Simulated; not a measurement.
# Strain response of TaC

Level of theory: DFT PBE, scalar-relativistic, plane waves, PAW. Run with 420 eV cutoff, 16×16×12 k-mesh, Gaussian smearing of 0.10 eV, no spin polarisation.

The relaxed crystal:

```xyz
4
Lattice="2.2377 2.2377 0.0000 -2.2377 2.2377 0.0000 0.0000 0.0000 4.4754" Properties=species:S:1:pos:R:3 pbc="T T T"
Ta    0.0000    0.0000    0.0000
Ta    0.0000    2.2377    2.2377
C     0.0000    2.2377    0.0000
C     0.0000    0.0000    2.2377
```

Deformation: shear that moves c along a by the strain times its height over the a-b plane, the cell held and the atoms relaxed, all within the symmetry that the strain leaves. Energies are extrapolated to zero smearing. Stress is positive in compression, on the Cartesian axes of the cell above.

Spin–orbit coupling is left out, which can shift energies with elements as heavy as these.

Strains computed: +2.0, +4.0, +6.0, +8.0, +12.0 %.

At which strain does the energy stand 22.0 meV/atom over the relaxed crystal with σxx = -0.08, σyy = -0.08, σzz = 0.71, σyz = -7.49, σxz = -7.49, σxy = -0.41 GPa?

+6.0 %.

Timing: 6 of the runs behind this (PBE single point; inputs of 4 atoms) needed 9.2 to 34 s of wall time each (median 25 s), on one thread of Intel Xeon Platinum 8488C (Sapphire Rapids). The hosts were shared, and the program was a development build.
